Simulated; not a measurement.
**Zr3N4: field gradients at two levels of theory**

Cell: a Materials Project structure (computed, not necessarily an observed phase), atoms as given.

```cif
data_Zr3N4
_symmetry_space_group_name_H-M 'I-43d'
_symmetry_Int_Tables_number 220
_cell_length_a 6.7752
_cell_length_b 6.7752
_cell_length_c 6.7752
_cell_angle_alpha 90.000
_cell_angle_beta 90.000
_cell_angle_gamma 90.000
loop_
_atom_site_label
_atom_site_type_symbol
_atom_site_symmetry_multiplicity
_atom_site_Wyckoff_symbol
_atom_site_fract_x
_atom_site_fract_y
_atom_site_fract_z
Zr Zr 12 a 0.0000 0.7500 0.1250
N N 16 c 0.3152 0.3152 0.3152
```

One atom of each set is listed; the run and its k-mesh use a cell of 14 atoms with edges of 5.87, 5.87, 5.87 Å.

First run. Computed with an electronic-structure code: DFT, PBE, plane waves and PAW, scalar-relativistic, 420 eV cutoff, Γ-centred 6×6×6 k-points, Fermi–Dirac smearing 0.02 eV.

```json
{"site": "Zr", "V_zz (10²¹ V/m²)": "12.34", "η": "0.00"}
{"site": "N", "V_zz (10²¹ V/m²)": "0.77", "η": "0.00"}
```

Second run. The same atoms and settings, except that the functional is r2SCAN and the cutoff is 500 eV.

(1) Given the first result, estimate the second.

## Answers

(1) 

```
site   V_zz     η  change of V_zz
  Zr  12.52  0.00           +0.18
   N   0.79  0.00           +0.02
```

The largest change of V_zz is on Zr, from 12.34 to 12.52. In per cent, |V_zz| changes by +1 on Zr, +3 on N (all sites that start above 0.5).

Without spin–orbit coupling (the program notes it for Zr) the gradients can shift by some per cent, and by up to a factor of two, as the program warns.
For the first run: With a gap of 0.7 eV on this mesh, small gradients can still move by 0.1 × 10²¹ V/m² or more as the k-mesh gets denser.

Of two timed runs behind this (inputs of 14 atoms), the shorter took 27 s of wall time and the longer 49 s, on one thread of Arm Neoverse V1. Launch command: `dft run input.yaml --threads 1 --pin off --max-ram 2560MiB --backend cpu --events-out ev --progress --plain --runs-dir out`. The hosts were shared, and the program was a development build.
